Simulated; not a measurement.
Si: one input, then a changed one

The geometry is COD entry 9011656, unchecked; take it as a test cell.

First run: DFT, r2SCAN, all-electron LAPW, scalar-relativistic.

Command: `dft run input.yaml --threads 1 --pin off --max-ram 2048MiB --backend cpu --events-out ev --progress --plain --runs-dir out` The run took 18 s on 1 thread of AMD EPYC 9R45 96-Core Processor (Zen 5), with other jobs on the host, peak memory 0.8 GiB.

```yaml
crystal:
  lattice:
    - [-2.251, 2.3685, 1.275]
    - [2.251, -2.3685, 1.275]
    - [2.251, 2.3685, -1.275]
  atoms:
    - { symbol: Si, position: [0.807, 0.557, 0.25] }
    - { symbol: Si, position: [0.193, 0.443, 0.75] }
kpoints:
  mp_grid: { grid: [16, 16, 16] }
  band_path:
    path:
      - [0.0, 0.0, 0.0]
      - [0.5, -0.5, 0.5]
      - [0.4758105458, -0.4758105458, 0.5241894542]
      - [-0.4758105458, 0.4758105458, 0.4758105458]
      - [0.0, 0.0, 0.0]
      - [0.3224458646, 0.3224458646, -0.3224458646]
      - [0.6775541354, -0.3224458646, 0.3224458646]
      - [0.5, -0.5, 0.5]
      - [0.0, 0.0, 0.0]
    npoints: 5
scf:
  occupations: { method: fermi_dirac, width: 0.05 }
hamiltonian:
  xc: r2scan
  pseudopotentials: { kind: all_electron, lapw: { basis_error: 0.0005 } }
output:
  forces: true
  stress: true
  eigenvalues: true
```

Result: converged; pressure 14.72 GPa; largest force 0.031 eV/Å; no gap on the k mesh; 6 SCF iterations.

The input is then changed:

```diff
@@ -8,5 +8,5 @@
     - { symbol: Si, position: [0.193, 0.443, 0.75] }
 kpoints:
-  mp_grid: { grid: [16, 16, 16] }
+  mp_grid: { grid: [5, 5, 5] }
   band_path:
     path:
@@ -24,5 +24,5 @@
   occupations: { method: fermi_dirac, width: 0.05 }
 hamiltonian:
-  xc: r2scan
+  xc: pbe
   pseudopotentials: { kind: all_electron, lapw: { basis_error: 0.0005 } }
 output:
```

(1) What does the second run give?

## Answers

(1) It converged; pressure 16.37 GPa; largest force 0.068 eV/Å; no gap on the k mesh; 6 SCF iterations.
